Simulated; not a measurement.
## KF (Carobbiite): the effect of functional

The system is KF (Carobbiite).

```
K F
1.0
     0.00000    2.70701    2.70701
     2.70701    0.00000    2.70701
     2.70701    2.70701    0.00000
K F
1 1
Direct
  0.00000 0.00000 0.00000
  0.50000 0.50000 0.50000
```

The cell isn't the ideal one: volume scaled by 1.04.

Alike in all runs:

```yaml
Program: an electronic-structure code
Task: single point
Potentials_or_basis: all-electron LAPW, scalar-relativistic
Basis_error_allowed: 0.001 eV/atom
k_mesh: 9 × 9 × 9
Occupations: fermi-dirac, width 0.05 eV
Spin: no spin polarisation
```

**Question.** One run gave: gap on the mesh 5.61 eV; pressure -4.4 GPa. Which functional did it use?
A. r2SCAN
B. PBEsol
C. LDA

**Answer.** C.

| functional | cutoff | gap on the mesh (eV) | pressure (GPa) |
| --- | --- | --- | --- |
| LDA | 197 eV (chosen from the basis error) | 5.61 | -4.4 |
| PBEsol | 198 eV (chosen from the basis error) | 5.85 | -1.7 |
| r2SCAN | 199 eV (chosen from the basis error) | 6.63 | -1.7 |

Caveats: an odd mesh through Γ misses points on the zone boundary, where band edges often lie.

Runs at the PBE level aren't shown here.

Wall times with 2 atoms in the input: LDA single point, 4.1 s; PBEsol single point, 5 s; r2SCAN single point, 6.1 s. They ran on one thread of AMD EPYC 7R43 (Zen 3). Each time covers all that its run computed. The hosts were shared, so the times are rough. The program was a development build.
